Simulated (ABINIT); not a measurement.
The system is ZrO2.

```
CELL_PARAMETERS angstrom
3.59610 0.00000 0.00000
0.00000 3.59610 0.00000
0.00000 0.00000 5.17700
ATOMIC_POSITIONS crystal
Zr 0.50000 0.50000 0.50000
Zr 0.00000 0.00000 0.00000
O 0.50000 0.00000 0.79700
O 0.50000 0.00000 0.29700
O 0.00000 0.50000 0.70300
O 0.00000 0.50000 0.20300
```

Base run:

| Property | Result |
| --- | --- |
| Program | ABINIT 10.8.3 (patched build) |
| Functional | RPBE |
| Potentials or basis | JTH PAW PBE v2.0 |
| Cutoff | 626 eV |
| k mesh | 7 × 7 × 5 |
| Occupations | fermi-dirac, width 0.05 eV |
| Spin | no spin polarisation |

Its results: band gap on the k mesh 4.05 eV, indirect (least direct gap 4.16 eV); pressure 9.1 GPa; largest force 0.055 eV/Å.

Q: After a change of settings the same cell gave: band gap on the k mesh 3.95 eV, indirect (least direct gap 4.06 eV); pressure -2.5 GPa; largest force 0.063 eV/Å. Which change was it?
A. functional from RPBE to LDA; potentials or basis from JTH PAW PBE v2.0 to JTH PAW LDA v2.0
B. functional from RPBE to HCTH407
C. functional from RPBE to PBE
D. functional from RPBE to PBEsol; k mesh from 7 × 7 × 5 to 6 × 6 × 4

A: D.

Caveats: the PAW data sets were made with another functional, which shifts forces and pressure a little.

Wall times with 6 atoms in the input: PBE single point, 17 s; PBEsol single point, 68 s; PBE band structure, 2.3 min; HCTH407 band structure, 2.8 min; LDA band structure, 2.9 min; RPBE band structure, 3.1 min. They ran on one thread of Arm Neoverse V2. Launch command: `abinit run.abi > log 2>&1`. Each time covers all that its run computed. The hosts were shared, so the times are rough.
